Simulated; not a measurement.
Zr3Sn, a database entry at a rescaled volume

```
Sn Zr
1.0
     5.62876    0.00000    0.00000
     0.00000    5.62876    0.00000
     0.00000    0.00000    5.62876
Sn Zr
2 6
Direct
  0.00000 0.00000 0.00000
  0.50000 0.50000 0.50000
  0.25000 0.00000 0.50000
  0.50000 0.75000 0.00000
  0.75000 0.00000 0.50000
  0.50000 0.25000 0.00000
  0.00000 0.50000 0.75000
  0.00000 0.50000 0.25000
```

Single point with PBE, spin-orbit coupling. Cutoff 420 eV, PAW datasets, 6×6×6 Γ-centred k mesh, fermi-dirac filling (width 0.1 eV).

The state carries no moments; the state need not be the lowest.

(1) Metal or insulator?

(2) What is the formation energy?

(3) Which element gives electrons and which takes them?

(4) What does the stress say?

Origin: a database entry at a rescaled volume.

Answers

(1) It is a metal, with about 11 states/eV a cell as the mean within 0.25 eV of the Fermi level, mostly Zr d (85 %).

(2) -0.36 eV an atom against the elements' usual phases (free molecules for gases, crystals otherwise, with no correction for O₂ or N₂), so it is bound against them; other compounds may still compete. Relaxing would lower it.

(3) Bader charges in e: Zr +0.49, Sn -1.48. In the mean Zr gives up most and Sn takes most.

(4) The pressure is 0.7 GPa (compression positive), so with the atoms held at these fractions the cell would first expand.

Cost: the run behind this (8 atoms in its input) took 2.1 min of wall time on 4 threads (processor not recorded). The program was a development build.
